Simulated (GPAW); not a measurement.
**WN2 in GPAW: convergence with k mesh**

The system is WN2.

```xyz
3
Lattice="2.9164 0.0000 0.0000 -1.4582 2.5257 0.0000 0.0000 0.0000 3.9011" Properties=species:S:1:pos:R:3 pbc="T T T"
W     1.4582    0.8419    1.9506
N     0.0000    0.0000    0.7090
N     0.0000    0.0000    3.1921
```

The cell comes from a database or a generator and needn't be the stable form of this composition.

| Item | Value |
| --- | --- |
| Program | GPAW 26.7.0 |
| Task | convergence study |
| Functional | PBE |
| Potentials or basis | GPAW PAW data sets (gpaw-data 1.2.1) |
| Cutoff | 800 eV |
| Basis | pw |
| k mesh | 2 × 2 × 2 |
| Occupations | fermi-dirac, width 0.05 eV |
| Spin | no spin polarisation |

These are the settings of the first run; the series varies k mesh, with any setting tied to it.

Hardware: 1 thread of Arm Neoverse V1, with other jobs on the host.

Problem. The values tried are 2 × 2 × 2, 3 × 3 × 2, 4 × 4 × 3, 5 × 5 × 4, 7 × 7 × 4, 8 × 8 × 5, 9 × 9 × 6, 11 × 11 × 8, 14 × 14 × 9, loosest first. From which on does the pressure stay within 0.1 GPa of the tightest run that finished?

Solution. From 5 × 5 × 4 on.

```tsv
k mesh	energy less the tightest run, at zero smearing (meV/atom)	pressure (GPa)	largest force (eV/Å)	gap on the mesh (eV)	SCF cycles	CPU time (s)	peak memory (GiB)
2 × 2 × 2	107.85	8.39	0.425	2.248	10	5.1	0.15
3 × 3 × 2	97.72	5.03	0.567	1.219	10	6.2	0.15
4 × 4 × 3	5.04	1.98	0.052	2.409	10	7.3	0.15
5 × 5 × 4	-1.50	2.37	0.063	1.866	10	11	0.16
7 × 7 × 4	0.38	2.35	0.056	1.445	10	16	0.16
8 × 8 × 5	0.02	2.33	0.076	1.678	10	20	0.17
9 × 9 × 6	-0.04	2.34	0.074	1.272	10	30	0.18
11 × 11 × 8	0.00	2.33	0.075	1.239	10	48	0.21
14 × 14 × 9	0.00	2.33	0.075	1.340	10	71	0.24
```

Against the tightest run, the energy stays within 1 meV/atom from 7 × 7 × 4 on; the largest force stays within 0.005 eV/Å from 8 × 8 × 5 on. Not settled before the last step: the gap on the mesh (to 0.01 eV). Meshes of other sizes hit other points, so gaps and Fermi surfaces needn't settle smoothly. The tightest run that finished is the yardstick and may itself not be fully converged.

Caveat, for the tightest run too: spin-orbit coupling is left out, which moves the levels of the heavy elements; an odd mesh through Γ misses points on the zone boundary, where band edges often lie.
